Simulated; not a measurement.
A plane-wave DFT run (scalar-relativistic PAW potentials unless the input names others): input and command.

```yaml
crystal:
  lattice:
    - [-2.0247723289, 2.0246197827, 2.8630723762]
    - [2.0247471824, -2.024644168, 2.8630718379]
    - [2.0249594026, 2.0248312417, -2.8630896207]
  atoms:
    - { symbol: Al, position: [0.749984082, 0.2499894479, 0.5000023306] }
    - { symbol: Al, position: [0.2500166798, 0.7500125831, 0.500000736] }
    - { symbol: Cu, position: [0.4999992382, 0.499997969, -3.0666e-06] }
basis:
  ecutwfc: "20 eV"
kpoints:
  mp_grid: { grid: [12, 12, 12] }
hamiltonian:
  xc: pbesol
scf:
  occupations: { method: gaussian, width: 0.15 }
  max_iter: 60
output:
  forces: true
  eigenvalues: true
  stress: true
```

```bash
dft run input.yaml --threads 2 --pin off --max-ram 5120MiB --backend cpu --events-out ev --progress --plain --runs-dir out
```

Q: Will this input run?

A: The program refuses it, because of a cutoff far too low (basis.ecutwfc: 420 → "20 eV"). With the sound run's settings it is accepted.

Abridged log:
```
Error: inconsistent input (basis.ecutwfc, kpoints): the smallest per-k basis holds n_pw = 6 plane waves (k-point 4, counted from 0 among those solved) but the deck needs at least 14 band(s) per channel, and no run solves more bands than the smallest per-k basis has plane waves; raise basis.ecutwfc until the smallest per-k basis, which caps the automatic band count, holds at least 14 plane waves
```